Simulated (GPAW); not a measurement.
Runs of GPAW 26.7.0 on CuPd (Skaergaardite). Symmetry: Pm-3m, No. 221, cubic system. The conventional cell has a = 2.988 Å, b = 2.988 Å, c = 2.988 Å, α = 90.00°, β = 90.00°, γ = 90.00°. Around Pd (site symmetry m-3m) lie 8 Cu at 2.59 Å. Cu (site symmetry m-3m) has 8 Pd at 2.59 Å as nearest neighbours. 

| task | level | potentials or basis | cell | band path | band points | gap on the mesh (eV) | pressure (GPa) | V0 of scaled cells (Å³/atom) | B0 (GPa) |
| --- | --- | --- | --- | --- | --- | --- | --- | --- | --- |
| single point | PBEsol | PAW data sets generated in the run's folder for this functional, pw | atoms moved at random, drawn with an rms of 0.05 Å | - | - | none | -3.2 | - | - |
| band structure | LDA | the program's PAW data sets (release 1.2.1) made for this functional, pw | as given | GXMGRX,MR | 60 | - | -9.8 | - | - |
| equation of state | PBEsol | PAW data sets generated in the run's folder for this functional, pw | as given | - | - | - | - | 13.09 | 182 |
| single point | PBEsol | PAW data sets generated in the run's folder for this functional, pw | as given | - | - | none | -3.4 | - | - |
| band structure | PBEsol | PAW data sets generated in the run's folder for this functional, pw | as given | GXMGRX,MR | 60 | - | -3.4 | - | - |
| equation of state | LDA | the program's PAW data sets (release 1.2.1) made for this functional, pw | as given | - | - | - | - | (b) | (a) |

Alike in all rows: no spin polarisation; k mesh 9 × 9 × 9; cutoff (eV) 600; smearing fermi-dirac 0.05 eV.

Task: Fill in the values left out.

Result: (a) 204; (b) 12.63.

Caveats: with these Cu and Au data sets, volumes or pressures lay over 1.5 % or 2 GPa off other programs in two to four cells of ten.

A k mesh can miss the band edges, and the runs leave out spin-orbit coupling on Pd.

A gap of «none» marks a metal or a gap under the smearing width.

Wall times with 2 atoms in the input: LDA band structure, 36 s; PBEsol band structure, 44 s; PBEsol single point (2 runs), 26 s to 3.1 min each; LDA equation of state, 2.2 min; PBEsol equation of state, 2.4 min. They ran on one thread of Arm Neoverse V1. This isn't a like-for-like benchmark. The hosts were shared, so the times are rough.
